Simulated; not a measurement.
The system is Cd2SeS.

```
CELL_PARAMETERS angstrom
4.29765 0.00000 0.00000
-2.14883 3.72188 0.00000
0.00000 0.00000 7.00787
ATOMIC_POSITIONS crystal
Cd 0.33333 0.66667 0.00964
Cd 0.00000 0.00000 0.49023
Se 0.33333 0.66667 0.62575
S 0.00000 0.00000 0.12238
```

The cell comes from a database or a generator and needn't be the stable form of this composition.

| Property | Result |
| --- | --- |
| Program | unnamed code |
| Task | single point |
| Functional | PBEsol |
| Potentials or basis | all-electron LAPW, scalar-relativistic |
| Cutoff | 267 eV (chosen from the basis error) |
| Basis error allowed | 0.001 eV/atom |
| k mesh | 7 × 7 × 4 |
| Occupations | fermi-dirac, width 0.05 eV |
| Spin | no spin polarisation |

On this cell: pressure -2.9 GPa; largest force 0.031 eV/Å; band gap on the k mesh 0.56 eV, direct.

The same run follows on a disturbed copy (atoms moved at random, drawn with an rms of 0.05 Å):

```
Cd Se S
1.0
     4.29765    0.00000    0.00000
    -2.14883    3.72188    0.00000
     0.00000    0.00000    7.00787
Cd Se S
2 1 1
Cartesian
  -0.0287 2.4756 0.0868
  -0.0162 0.0098 3.4753
  0.0503 2.4690 4.3747
  0.0440 -0.0182 0.8494
```

What does the disturbed cell give?

The energy moves by +7.2 meV/atom; pressure -2.8 GPa; largest force 0.409 eV/Å; band gap on the k mesh 0.57 eV, direct.

Forces on the atoms (eV/Å):
```
Cd   0.283 -0.078 -0.057
Cd   0.304 -0.080 -0.262
Se  -0.303  0.072  0.160
S   -0.284  0.086  0.159
```

Stress tensor (GPa, compression positive):
```
-2.52  0.14 -0.52
 0.14 -2.45  0.14
-0.52  0.14 -3.39
```

Cost: of two timed runs behind this (PBEsol single point; inputs of 4 atoms), the shorter took 39 s of wall time and the longer 2.4 min, on 2 threads of Arm Neoverse V2. Launch command: `dft run input.yaml --threads 2 --pin off --max-ram 8192MiB --backend cpu --events-out ev --progress --plain --runs-dir out`. The hosts were shared, and the program was a development build.
